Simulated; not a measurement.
A 4-atom cell of AgBiS2 (R-3m) from a materials database was relaxed with 3 functionals in a PAW code, cell and atoms free, the symmetry of the start kept (meshes: PBE 6×6×6, r2SCAN 6×6×6, PBEsol 6×6×6). (Simulation; spin polarisation is off.)

The r2SCAN result:
```yaml
crystal:
  lattice:
    - [2.01437, 1.16300, 6.33567]
    - [-2.01437, 1.16300, 6.33567]
    - [0.00000, -2.32600, 6.33567]
  atoms:
    - { symbol: Ag, position: [0.50000, 0.50000, 0.50000] }
    - { symbol: Bi, position: [0.00000, 0.00000, 0.00000] }
    - { symbol: S, position: [0.24757, 0.24757, 0.24757] }
    - { symbol: S, position: [0.75243, 0.75243, 0.75243] }
```

Space group R-3m (No. 166), trigonal; a = 4.029 Å, c = 19.007 Å in the conventional setting, 22.26 Å³ an atom. Ag is surrounded by 6 S at 2.79 Å; Bi is surrounded by 6 S at 2.84 Å; S is surrounded by 3 Ag at 2.79 Å and 3 Bi at 2.84 Å.

**Question.** Order the functionals by the relaxed volume, smallest first.
A. PBEsol
B. PBE
C. r2SCAN

**Answer.** A (21.24 Å³/atom), C (22.26 Å³/atom), B (22.60 Å³/atom).

**Question.** What lattice does PBE give?

**Answer.** a = 4.050 Å, c = 19.096 Å; the volume differs by +1.5 % from r2SCAN's. Around Ag lie 6 S at 2.80 Å; around Bi lie 6 S at 2.86 Å; around S lie 3 Ag at 2.80 Å and 3 Bi at 2.86 Å.

**Question.** What lattice does PBEsol give?

**Answer.** a = 3.992 Å, c = 18.470 Å; the volume differs by -4.6 % from r2SCAN's. Ag has 6 S at 2.72 Å; Bi has 6 S at 2.83 Å; S has 3 Ag at 2.72 Å and 3 Bi at 2.83 Å.

**Question.** Held at the r2SCAN cell, what mean stress does PBE find, and does its sign point to its own minimum?

**Answer.** Yes. PBE +1.14 GPa, and its relaxed volume is +1.5 % from r2SCAN's. Compression counts positive, so a positive stress asks for a larger cell.

Wall time of the runs with 4 atoms in the input: PBE band structure, 7 s; PBE relaxation, 8.9 s; PBEsol relaxation, 15 s; r2SCAN relaxation, 30 s. They ran on 2 threads of Arm Neoverse V2. Launch command: `dft run input.yaml --threads 2 --pin off --max-ram 2211MiB --backend cpu --events-out ev --progress --plain --runs-dir out`. This isn't a like-for-like benchmark. The hosts were shared with other jobs. The program was a development build.
